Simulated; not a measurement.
The system is MnPd.

```xyz
2
Lattice="2.8770 0.0000 0.0000 0.0000 2.8770 0.0000 0.0000 0.0000 3.5850" Properties=species:S:1:pos:R:3 pbc="T T T"
Pd    1.4385    1.4385    1.7925
Mn    0.0000    0.0000    0.0000
```

Base run:

```yaml
Program: an electronic-structure code
Functional: BLYP
Potentials_or_basis: built-in PAW
Cutoff: "420 eV (not typed: the program's choice for these potentials)"
k_mesh: 9 × 9 × 8
Occupations: fermi-dirac, width 0.05 eV
Spin: collinear spin, ferromagnetic start
Starting_moments: "[0.0, 4.0] μB"
```

Its results: band gap on the k mesh none (metal or under the smearing width); pressure 10.0 GPa; net moment 4.33 μB per cell; site moments Pd +0.37; Mn +3.86 μB.

Q: After a change of settings the same cell gave: band gap on the k mesh none (metal or under the smearing width); pressure 1.8 GPa; net moment 4.49 μB per cell; site moments Pd +0.32; Mn +4.13 μB. Which change was it?
A. functional from BLYP to revPBE
B. functional from BLYP to PBEsol; occupations from fermi-dirac, width 0.05 eV to gaussian, width 0.02 eV
C. functional from BLYP to r2SCAN; cutoff from 420 eV (not typed: the program's choice for these potentials) to 500 eV (not typed: the program's choice for these potentials)
D. functional from BLYP to HSEsol; k mesh from 9 × 9 × 8 to 5 × 5 × 4

A: C.

Caveats: the PAW data sets come from PBE, with cores solved anew for the run's functional, which leaves a small shift of forces and pressure; the magnetic or orbital state may not be the lowest (some runs).

Runs at the PBE level aren't shown here.

Wall time of the runs with 2 atoms in the input: revPBE band structure, 3.5 s; BLYP band structure, 3.6 s; PBEsol single point, 3.8 s; r2SCAN band structure, 7.6 s; HSEsol band structure, 3.5 min. They ran on 2 threads of various AMD EPYC, Arm Neoverse and Intel Xeon processors. The times give a sense of scale, and aren't a controlled comparison. The hosts were shared, and the program was a development build.
